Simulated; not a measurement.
## LiAuF₆: short molecular dynamics at 800 K

All numbers below come from an electronic-structure code, DFT PBEsol, scalar-relativistic, plane waves, PAW. Cutoff 420 eV, shifted (0.5, 0.5, 0.5 steps) 2×2×2 k-points, Fermi–Dirac smearing of 0.069 eV. The mesh is coarse. Spin–orbit coupling is left out, which can shift energies with elements as heavy as these. No spin polarisation.

16 atoms, starting at 1.02 times the perfect crystal's volume (space group R-3, the cell as given, not relaxed at this level); constant energy, velocities drawn at 800 K, fixed cell; 34 steps of 3 fs. The run is short and not equilibrated. The time step is on the long side.

First frame:

```
Li Au F
1.0
    -2.48534   -4.30474    0.00000
     2.48534   -1.43491   -4.54957
     4.97068   -2.86983    4.54957
Li Au F
2 2 12
Direct
  0.50000 0.50000 0.00000
  0.00000 0.00000 0.50000
  0.50000 0.50000 0.50000
  0.00000 0.00000 0.00000
  0.16958 0.68142 0.92807
  0.66958 0.18142 0.42807
  0.64643 0.49743 0.74408
  0.14643 0.99743 0.24408
  0.68399 0.82785 0.07450
  0.18399 0.32785 0.57450
  0.83042 0.31858 0.07193
  0.33042 0.81858 0.57193
  0.35357 0.50257 0.25592
  0.85357 0.00257 0.75592
  0.31601 0.17215 0.92550
  0.81601 0.67215 0.42550
```

```yaml
Mean_temperature_over_the_second_half: 453 K
Mean_pressure_over_the_second_half_kinetic_part_included: 2.5 GPa
Mean_potential_energy_above_the_perfect_crystal_as_given_at_volume_ratio_1;_besides_heat_the_difference_comes_from_the_volume_2_%_larger_and_the_crystal's_own_forces_of_up_to_0.26_eV/Å;_its_own_run_had_another_smearing_without_effect_beside_its_gap: 44 meV/atom
Drift_of_the_conserved_energy_over_the_run: 0.61 meV/atom
Mean-square_drift_of_Au_from_first_to_last_step_mean_shift_of_all_atoms_removed: 0.02 Å²
Mean-square_drift_of_F_from_first_to_last_step_mean_shift_of_all_atoms_removed: 0.06 Å²
Mean-square_drift_of_Li_from_first_to_last_step_mean_shift_of_all_atoms_removed: 0.02 Å²
```

Pair distribution functions g(r), second half of the run, up to half the cell's height:

| r (Å) | Au-F | F-Li |
| --- | --- | --- |
| 1.65 | 0.0 | 0.0 |
| 1.75 | 0.0 | 1.2 |
| 1.85 | 8.6 | 3.0 |
| 1.95 | 12.2 | 5.5 |
| 2.05 | 0.4 | 5.5 |
| 2.15 | 0.0 | 2.0 |
| 2.25 | 0.0 | 1.4 |
| 2.35 | 0.0 | 0.3 |

Along the run (potential energy from its first value; pressure with the kinetic part):

```csv
t (fs),T (K),ΔE_pot (meV/atom),P (GPa)
0.0,800,0.0,-1.1
3.0,790,1.2,-0.1
6.0,729,8.7,1.2
9.0,628,21.1,2.6
12.0,509,35.7,4.0
15.0,402,48.9,5.2
18.0,328,57.8,5.8
21.0,297,61.6,6.0
24.0,299,61.1,5.8
27.0,315,59.1,5.2
30.0,324,57.9,4.5
33.0,312,59.3,3.8
36.0,283,63.0,3.1
39.0,252,66.9,2.4
42.0,243,68.2,1.7
45.0,269,64.9,0.9
48.0,324,58.1,0.3
51.0,390,49.9,0.0
54.0,451,42.6,0.0
57.0,495,37.1,0.5
60.0,521,34.1,1.3
63.0,528,33.3,2.4
66.0,523,34.0,3.6
69.0,517,34.7,4.6
72.0,521,34.3,5.2
75.0,540,32.0,5.5
78.0,564,28.9,5.2
81.0,579,27.0,4.6
84.0,566,28.5,3.9
87.0,516,34.6,3.1
90.0,435,44.5,2.3
93.0,342,56.0,1.6
96.0,261,66.0,0.9
99.0,210,72.1,0.3
102.0,196,73.7,-0.2
```

Wall times with 16 atoms in the input: PBEsol single point, 2.4 s; PBEsol dynamics run, 53 s. They ran on 4 threads (processor not recorded). Launch command: `dft run input.yaml --threads 4 --pin off --max-ram 5120MiB --backend cpu --events-out ev --progress --plain --runs-dir out`. Each time covers all that its run computed. The program was a development build.
